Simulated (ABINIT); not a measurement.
Runs of ABINIT 10.8.3 (patched build) on MnSe. The structure is cubic, space group Fm-3m (No. 225). The conventional cell has a = 5.469 Å, b = 5.469 Å, c = 5.469 Å, α = 90.00°, β = 90.00°, γ = 90.00°. Around Se (site symmetry m-3m) lie 6 Mn at 2.73 Å. Mn (site symmetry m-3m) is surrounded by 6 Se at 2.73 Å. The cell is a database's computed one.

```tsv
task	level	potentials or basis	cell	k mesh	cell freedom (optcell)	optimiser (ionmov)	cutoff smearing ecutsm (Ha)	force stop (Ha/bohr)	stop of the response cycle (tolvrs)	gap on the mesh (eV)	pressure (GPa)	moment (μB)	relaxed volume (Å³/atom)
relaxation of cell and atoms	LDA	PseudoDojo NC SR LDA v0.4.1 standard	relaxed	6 × 6 × 6	2	2	0.5	2e-05	-	none	0.0	4.33	17.33
single point	LDA	PseudoDojo NC SR LDA v0.4.1 standard	cell relaxed	6 × 6 × 6	-	-	-	-	-	none	0.0	4.33	-
phonons	PBEsol	PseudoDojo NC SR PBEsol v0.4.1 standard	cell relaxed at zero pressure by an earlier run	4 × 4 × 4, with 4 shifts	-	-	0.5	-	1e-08	-	0.9	4.52	-
phonons	LDA	PseudoDojo NC SR LDA v0.4.1 standard	cell relaxed at zero pressure by an earlier run	4 × 4 × 4, with 4 shifts	-	-	0.5	-	1e-08	-	-1.8	4.15	-
single point	PBEsol	PseudoDojo NC SR PBEsol v0.4.1 standard	cell relaxed	6 × 6 × 6	-	-	-	-	-	none	0.0	4.45	-
relaxation of cell and atoms	PBEsol	PseudoDojo NC SR PBEsol v0.4.1 standard	relaxed	6 × 6 × 6	2	2	0.5	2e-05	-	none	0.0	4.45	(a)
phonons at a zone-boundary q	LDA	PseudoDojo NC SR LDA v0.4.1 standard	cell relaxed at zero pressure by an earlier run	4 × 4 × 4, with 4 shifts	-	-	0.5	-	1e-08	-	-1.8	4.15	-
```

Alike in all rows: spin collinear, ferromagnetic start; cutoff (eV) 1306; smearing fermi-dirac 0.05 eV.

Task: Estimate the missing entries.

Result: (a) 18.17.

Caveats: a cell with one magnetic atom can't hold antiferromagnetic order, which such compounds often take; semilocal functionals often make such compounds metallic where correlation or magnetic order opens a gap, which also shifts bond lengths (some runs); the mesh is coarse for a metal's response (some runs); the volume moved by over 15 % (some runs); this build's spin-polarised response under this functional may be imprecise (some runs).

A k mesh can miss the band edges, and the runs leave out spin-orbit coupling on Se.

A gap of «none» marks a metal or a gap under the smearing width.

Time and hardware: 7 timed runs behind this took 34 s to 17 min of wall time each (median 4.9 min), on 1 to 4 threads or MPI ranks of Arm Neoverse V1 or Arm Neoverse V2. Among them: LDA single point (2 atoms), 34 s on 4 MPI ranks; PBEsol single point (2 atoms), 39 s on 4 MPI ranks; PBEsol phonon run, 3.6 min on 4 MPI ranks; PBEsol cell relaxation (2 atoms), 4.9 min on 4 MPI ranks; LDA cell relaxation (2 atoms), 7.2 min on 4 MPI ranks; LDA phonon run, 12 min on one thread. Launch command of the longest: `mpirun --bind-to none -np 4 abinit run.abi > log 2>&1`. The times give a sense of scale, and aren't a controlled comparison. The hosts were shared with other jobs.
